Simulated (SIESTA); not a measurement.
## MgMn2B2O6 under changes of volume

One of the cells (11.263 Å³/atom); the others are scaled copies at fixed shape and fractional positions:

```
Mn Mg O B
1.0
     5.02194    0.00000    0.00000
     2.50854    4.41090    0.00000
     1.76956   -0.52012    5.59279
Mn Mg O B
2 1 6 2
Direct
  0.53664 0.69673 0.35891
  0.99088 0.98654 0.02956
  0.44205 0.27705 0.70558
  0.49752 0.29990 0.34536
  0.74217 0.90770 0.81718
  0.99046 0.36167 0.82143
  0.00323 0.62086 0.25145
  0.20215 0.08315 0.26366
  0.47946 0.64900 0.74355
  0.22846 0.33669 0.28547
  0.74412 0.63784 0.79452
```

The cell comes from a database or a generator and needn't be the stable form of this composition.

| Item | Value |
| --- | --- |
| Program | SIESTA 5.4.2 |
| Functional | LDA |
| Potentials or basis | PseudoDojo 0.4 standard (LDA files) |
| Basis | DZP (energy shift 0.003 Ry; two zetas on semicore shells) |
| Grid cutoff | 800 Ry |
| Energy shift | 0.003 Ry |
| k mesh | 5 × 4 × 4 |
| Occupations | fermi-dirac, width 0.05 eV |
| Spin | collinear spin, ferromagnetic start |
| Starting moments | [4.0, 4.0, 0.0, 0.0, 0.0, 0.0, 0.0, 0.0, 0.0, 0.0, 0.0] μB |

```tsv
volume (Å³/atom)	energy over the lowest point (meV/atom)	pressure (GPa)	gap on the mesh (eV)	largest force (eV/Å)
10.587	0.00	0.4	0.99	1.459
10.812	1.94	-3.1	1.07	1.120
11.037	8.52	-6.2	1.14	0.813
11.263	19.25	-9.0	1.21	0.552
11.488	33.73	-11.5	1.27	0.396
11.713	51.57	-13.8	1.33	0.546
11.938	?	?	?	?
```

Problem. What does the run at 11.938 Å³/atom give?

Solution. Energy over the lowest point 72.43 meV/atom; pressure -15.8 GPa; gap on the mesh 1.38 eV; largest force 0.755 eV/Å.

Worked out: A Birch-Murnaghan fit of order 3 (a polynomial in V^(-2/3)) to the other rows has its minimum at 10.61 Å³/atom with B0 = V·E''(V) = 169 GPa and B' = 3.9 at fixed shape and positions, which overstates the stiffness. It gives 72.46 meV/atom at 11.938 Å³/atom, against the run's 72.43, and -dE/dV = -15.9 GPa, against -15.8. A straight line through the other rows of the gap, of slope 3.35 eV per unit of ln V, extrapolates to 1.40 eV, against the run's 1.38.

Energies are extrapolated to zero smearing.

Caveats: short orbitals over semicore shells can move pressures by several GPa; an odd mesh through Γ misses points on the zone boundary, where band edges often lie; the basis of atomic orbitals isn't converged, which shifts pressures, moduli and gaps; only a ferromagnetic start was run, and an antiferromagnetic order may lie lower in energy; forces of over 1 eV/Å show positions far from the minimum, so gaps and moduli don't describe the material at rest (some runs).

Timing: 7 timed runs behind this (LDA single point; inputs of 11 atoms) took 3.9 to 4.3 min of wall time each (median 4.1 min), on one thread of Arm Neoverse V2. Launch command of the longest: `siesta MgMn2B2O6.fdf > MgMn2B2O6.out 2>&1`. The hosts were shared, so the times are rough.
